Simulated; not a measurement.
**CaNi3 under changes of volume**

One of the cells (14.297 Å³/atom); the others are scaled copies at fixed shape and fractional positions:

```
Ni Ca
1.0
     2.48857    1.43678    7.99706
    -2.48857    1.43678    7.99706
     0.00000   -2.87355    7.99706
Ni Ca
9 3
Direct
  0.50000 0.50000 0.50000
  0.33253 0.33253 0.33253
  0.66747 0.66747 0.66747
  0.58020 0.08266 0.58020
  0.58020 0.58020 0.08266
  0.08266 0.58020 0.58020
  0.41980 0.91734 0.41980
  0.41980 0.41980 0.91734
  0.91734 0.41980 0.41980
  0.00000 0.00000 0.00000
  0.14031 0.14031 0.14031
  0.85969 0.85969 0.85969
```

The cell is a database's computed one.

| Item | Value |
| --- | --- |
| Program | unnamed code |
| Functional | PBE |
| Potentials or basis | built-in PAW |
| Cutoff | 420 eV (not typed: the program's choice for these potentials) |
| k mesh | 6 × 6 × 6 |
| Occupations | fermi-dirac, width 0.05 eV |
| Spin | collinear spin, ferromagnetic start |
| Starting moments | [1.0, 1.0, 1.0, 1.0, 1.0, 1.0, 1.0, 1.0, 1.0, 0.0, 0.0, 0.0] μB |

```csv
volume (Å³/atom),energy over the lowest point (meV/atom),pressure (GPa),moment (μB per cell),largest force (eV/Å)
13.439,?,?,?,?
13.725,21.46,8.1,2.19,0.106
14.011,9.63,5.2,2.28,0.056
14.297,2.64,2.7,2.35,0.029
14.583,0.00,0.4,2.43,0.037
14.869,1.26,-1.7,2.50,0.066
15.155,6.00,-3.5,2.58,0.100
```

Q: What does the run at 13.439 Å³/atom give?

A: Energy over the lowest point 38.69 meV/atom; pressure 11.3 GPa; moment 2.10 μB per cell; largest force 0.161 eV/Å.

Worked out: A Birch-Murnaghan fit of order 3 (a polynomial in V^(-2/3)) to the other rows has its minimum at 14.63 Å³/atom with B0 = V·E''(V) = 110 GPa and B' = 4.6 at fixed shape and positions, which overstates the stiffness. It gives 38.71 meV/atom at 13.439 Å³/atom, against the run's 38.69, and -dE/dV = 11.3 GPa, against 11.3. A straight line through the other rows of the moment, of slope 0.269 μB per Å³/atom, extrapolates to 2.12 μB, against the run's 2.10.

Energies are extrapolated to zero smearing.

Timing: 7 timed runs behind this (PBE single point; inputs of 12 atoms) took 46 to 63 s of wall time each (median 58 s), on 2 threads of Intel Xeon 6975P-C (Granite Rapids). Launch command: `dft run input.yaml --threads 2 --pin off --max-ram 5120MiB --backend cpu --events-out ev --progress --plain --runs-dir out`. The hosts were shared, so the times are rough. The program was a development build.
